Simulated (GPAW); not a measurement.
Write an ASE script for GPAW 26.7.0 that does the following.

```
Task                : dielectric tensor
Functional          : PBE
Potentials or basis : GPAW PAW data sets (gpaw-data 1.2.1)
Cutoff              : 450 eV
Basis               : pw
k mesh              : 7 × 7 × 7
Occupations         : fermi-dirac, width 0.001 eV
Spin                : no spin polarisation
Response ecut       : 80 eV
Kernel              : LR0.3
Maxiter             : 150
Response k mesh     : 21 × 21 × 21
Response bands      : 25
Kernels             : ["LR0.3"]
Coarser k mesh      : 21 × 21 × 21
```

The structure of GeSe lies in POSCAR:

```
GeSe
1.0
    0.0000000000      2.8084536552      2.8084536552
    2.8084536552      0.0000000000      2.8084536552
    2.8084536552      2.8084536552      0.0000000000
Se Ge
1 1
Direct
    0.5000000000      0.5000000000      0.5000000000
    0.0000000000      0.0000000000      0.0000000000
```

Measurements of this composition are mostly on another form, of space group No. 62.

The input as run:

run.py

```python
import numpy as np
from ase.dft.bandgap import bandgap
from ase.io import read, write
from gpaw import GPAW, PW
from gpaw.response.df import DielectricFunction

atoms = read('POSCAR')

calc = GPAW(mode=PW(450),
            xc='PBE',
            kpts={'size': (7, 7, 7), 'gamma': True},
            occupations={'name': 'fermi-dirac', 'width': 0.001},
            nbands=13,
            convergence={'density': 1e-06},
            maxiter=150,
            txt='gpaw.txt')
atoms.calc = calc
energy = atoms.get_potential_energy()
calc.write('gs.gpw')
write('result.traj', atoms)
print(f'Energy: {energy:.6f} eV')
print('Fermi level:', round(calc.get_fermi_level(), 4), 'eV')
print(f'Gap: {bandgap(calc)[0]:.4f} eV, direct: {bandgap(calc, direct=True)[0]:.4f} eV')

for size in [(21, 21, 21)]:
    name = 'x'.join(str(n) for n in size)
    dense = calc.fixed_density(kpts={'size': size, 'gamma': True},
                               nbands=31, convergence={'bands': 25, 'eigenstates': 1e-7},
                               update_fermi_level=True, txt=f'dense-{name}.txt')
    dense.write(f'{name}.gpw', mode='all')
    df = DielectricFunction(f'{name}.gpw', frequencies=np.array([0.0]), hilbert=False, eta=0.001,
                            ecut=80, nbands=25, intraband=False, txt=f'df-{name}.txt')
    for xc in ['LR0.3']:
        for direction in ['x', 'y', 'z', [0, 1, 1], [1, 0, 1], [1, 1, 0]]:
            e0, e = df.get_macroscopic_dielectric_constant(xc=xc, direction=direction)
            print(f'{name} {xc} {direction}: {e0:.4f} without, {e:.4f} with local fields')
```

Potentials or basis: GPAW PAW data sets (gpaw-data 1.2.1), pw.

Launch:

```sh
$ OMP_NUM_THREADS=1 python run.py
```

Run time: 87 s on 1 thread of AMD EPYC 7B13 (Zen 3) (shared host), peak memory 0.45 GiB.
